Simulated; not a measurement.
**TePb$_{2}$Se: Te jump into a vacancy**

The calculation used DFT PBE, scalar-relativistic, plane waves, PAW. The runs took a 420 eV cutoff, a Γ-centred 3×3×4 mesh and Gaussian smearing (0.05 eV). Spin–orbit coupling is left out, which can shift energies with elements as heavy as these. No spin polarisation.

The perfect supercell:

```
CELL_PARAMETERS angstrom
4.51937 -7.82779 0.00000
-4.51937 -7.82779 0.00000
0.00000 -5.21852 -7.38156
ATOMIC_POSITIONS crystal
Te 0.00000 0.00000 0.50000
Te 0.50000 0.00000 0.50000
Te 0.00000 0.50000 0.50000
Te 0.50000 0.50000 0.50000
Pb 0.24469 0.24469 0.76594
Pb 0.74469 0.24469 0.76594
Pb 0.24469 0.74469 0.76594
Pb 0.74469 0.74469 0.76594
Pb 0.75531 0.75531 0.23406
Pb 0.25531 0.75531 0.23406
Pb 0.75531 0.25531 0.23406
Pb 0.25531 0.25531 0.23406
Se 0.50000 0.50000 0.00000
Se 0.00000 0.50000 0.00000
Se 0.50000 0.00000 0.00000
Se 0.00000 0.00000 0.00000
```

Atom 1 (Te) is removed, leaving a vacancy of charge +2 (uniform background), and atom 4 jumps 4.52 Å into it. The vacancy and the half-way point are each relaxed at fixed cell, keeping their symmetry. The supercell is small, and one in 4 of its Te atoms is missing. It repeats after two jumps, so the jumping atom has a vacancy on both sides, which can shift the barrier from that beside a lone vacancy.

(1) How high does the half-way point lie?

Results:

(1) 0.92 eV above the relaxed vacancy, with the jumping atom 0.00 Å off the straight line, where the cell's symmetry pins it, so a bent path, which could be lower, wasn't tried. This is the barrier if that point is a first-order saddle, which wasn't checked.

Wall-clock times, where recorded: PBE cell relaxation (4 atoms), 17 s; PBE relaxation (2 runs, 15 atoms), 56 s to 3 min each. They ran on 4 threads (processor not recorded). Launch command: `dft run input.yaml --threads 4 --pin off --max-ram 9216MiB --backend cpu --events-out ev --progress --plain --runs-dir out`. The times give a sense of scale, and aren't a controlled comparison. The program was a development build.
